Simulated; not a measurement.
A (100) slab of InAs (F-43m (No. 216)), 7 planes, outer planes In (top) and In (bottom), with 7 atoms (In4As3) in a surface cell of A = 18.529 Å², as cut from the bulk:

```
CELL_PARAMETERS angstrom
4.30449 0.00000 0.00000
0.00000 4.30449 0.00000
0.00000 0.00000 24.13120
ATOMIC_POSITIONS crystal
In 0.50000 0.50000 0.31080
As 0.50000 0.00000 0.37387
In 0.00000 0.00000 0.43693
As 0.00000 0.50000 0.50000
In 0.50000 0.50000 0.56307
As 0.50000 0.00000 0.62613
In 0.00000 0.00000 0.68920
```

Level of theory: DFT PBEsol, scalar-relativistic, plane waves, PAW. Plane waves to 420 eV, a k mesh through Γ of 8×8×1 on the computed 7-atom cell and Gaussian smearing (0.10 eV); no spin polarisation.

The relaxed slab holds 3 formula units of InAs and 1 further In. Against those formula units in the bulk and the further In in its standard state it lies 2.613 eV higher. The formation energy of InAs from the standard states is -0.399 eV a formula unit (uncorrected, no zero-point or thermal terms).

(1) Over what range can the chemical potential of In vary, and what is the surface energy at both ends?

(2) How does its energy depend on growth conditions?

## Answers

(1) In contact with the bulk, μ(In) + μ(As) is fixed. With Δμ counted from the standard states, Δμ(In) ≤ 0 keeps elemental In from forming, and Δμ(As) ≤ 0 requires Δμ(In) ≥ ΔH = -0.399 eV. Other compounds of In and As can narrow this range. Then γ, the mean of both faces, = [2.613 eV − 1.00·Δμ(In)]/(2A). At the In-rich end (Δμ = 0): 2.613/(2 × 18.529) × 16.02 = 1.13 J/m². At the In-poor end: (2.613 + 0.399)/(2 × 18.529) × 16.02 = 1.30 J/m².

(2) It carries an excess of In, so its energy falls by 0.43 J/m² for each eV that μ(In) rises: In-rich conditions lower it; whether it appears depends on the other terminations.

Time and hardware: 6 of the runs behind this needed 6.3 s to 2 min of wall time each (median 38 s), on 1 to 4 threads of Intel Xeon 6975P-C (Granite Rapids) or Intel Xeon Platinum 8259CL (Skylake/Cascade Lake), where recorded. Among them: PBEsol single point (2 runs, 2 to 7 atoms), 15 to 37 s each on one thread; PBEsol cell relaxation (2 atoms), 39 s on one thread; PBEsol relaxation (7 atoms), 2 min on one thread. Each time covers all that its run computed. Some hosts were shared, so the times are rough. The program was a development build.
